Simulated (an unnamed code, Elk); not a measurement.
# Where the states of MgSe lie

```cif
data_structure
_symmetry_space_group_name_H-M 'Fm-3m'
_symmetry_Int_Tables_number 225
_cell_length_a 5.4674
_cell_length_b 5.4674
_cell_length_c 5.4674
_cell_angle_alpha 90.000
_cell_angle_beta 90.000
_cell_angle_gamma 90.000
_cell_volume 163.44
loop_
_atom_site_label
_atom_site_type_symbol
_atom_site_symmetry_multiplicity
_atom_site_Wyckoff_symbol
_atom_site_fract_x
_atom_site_fract_y
_atom_site_fract_z
_atom_site_occupancy
Mg1 Mg 4 a 0.00000 0.00000 0.00000 1
Se1 Se 4 b 0.50000 0.00000 0.00000 1
```

The runs use the primitive cell with vectors (0.000, 2.734, 2.734), (2.734, 0.000, 2.734), (2.734, 2.734, 0.000) Å, to which the k mesh refers.

Structure from Materials Project entry mp-10760 (possibly hypothetical), not relaxed further.

Theory: DFT, TB-mBJ exchange potential with LDA correlation, all-electron APW+lo, Dirac cores, scalar-relativistic bands in Elk 11.2.3 with local patches.

The runs use a Γ-centred 8×8×8 k mesh, Fermi–Dirac smearing of 0.0136 eV, R·Kmax = 8 on the mean sphere radius, lmax = 10, no spin polarisation; local orbitals for empty d or f shells were added to the species files; the unnamed code's LAPW agrees with Elk's plain run of this crystal within 0.15 eV in the gap (where the two part, Elk's levels and gaps are left out).

States per eV and cell, averaged over 0.4 eV, from -4.5 to 3.8 eV, with energies (bin centres) from the valence-band top; empty bins are left out. The partial columns, the largest 4 alone, are parts inside the muffin-tin spheres by angular momentum, or the part between the spheres (interstitial), summed over atoms of an element.

```json
{"E (eV)": "-4.4", "total": "0.20", "Se p": "0.08", "interstitial": "0.10", "Mg s": "0.02", "Mg p": "0.00"}
{"E (eV)": "-4.0", "total": "1.04", "Se p": "0.43", "interstitial": "0.51", "Mg s": "0.07", "Mg p": "0.02"}
{"E (eV)": "-3.6", "total": "2.09", "Se p": "0.88", "interstitial": "1.01", "Mg s": "0.10", "Mg p": "0.05"}
{"E (eV)": "-3.2", "total": "0.94", "Se p": "0.41", "interstitial": "0.44", "Mg s": "0.05", "Mg p": "0.02"}
{"E (eV)": "-2.9", "total": "0.73", "Se p": "0.33", "interstitial": "0.33", "Mg s": "0.03", "Mg p": "0.02"}
{"E (eV)": "-2.5", "total": "1.10", "Se p": "0.53", "interstitial": "0.49", "Mg s": "0.02", "Mg p": "0.04"}
{"E (eV)": "-2.1", "total": "1.26", "Se p": "0.64", "interstitial": "0.53", "Mg s": "0.02", "Mg p": "0.04"}
{"E (eV)": "-1.7", "total": "1.77", "Se p": "0.96", "interstitial": "0.70", "Mg s": "0.02", "Mg p": "0.05"}
{"E (eV)": "-1.3", "total": "2.18", "Se p": "1.24", "interstitial": "0.82", "Mg s": "0.02", "Mg p": "0.06"}
{"E (eV)": "-0.9", "total": "2.17", "Se p": "1.31", "interstitial": "0.76", "Mg s": "0.01", "Mg p": "0.04"}
{"E (eV)": "-0.5", "total": "1.57", "Se p": "1.00", "interstitial": "0.52", "Mg s": "0.00", "Mg p": "0.02"}
{"E (eV)": "-0.2", "total": "0.49", "Se p": "0.32", "interstitial": "0.15", "Mg s": "0.00", "Mg p": "0.01"}
{"E (eV)": "0.2", "total": "0.03", "Se p": "0.02", "interstitial": "0.01", "Mg s": "0.00", "Mg p": "0.00"}
{"E (eV)": "2.9", "total": "0.01", "Se p": "0.00", "interstitial": "0.00", "Mg s": "0.00", "Mg p": "0.00"}
{"E (eV)": "3.3", "total": "0.08", "Se p": "0.00", "interstitial": "0.04", "Mg s": "0.02", "Mg p": "0.00"}
{"E (eV)": "3.7", "total": "0.21", "Se p": "0.01", "interstitial": "0.11", "Mg s": "0.06", "Mg p": "0.01"}
```

Which of the resolved shells contributes most in the top eV of the valence band?

Se p, with 63 % of all states there; Mg p follows with 2 %.

Wall times with 2 atoms in the input: unnamed code, 7.8 s on one thread (processor not recorded). Each time covers all that its run computed. Some hosts were shared with other jobs. The unnamed code was a development build.
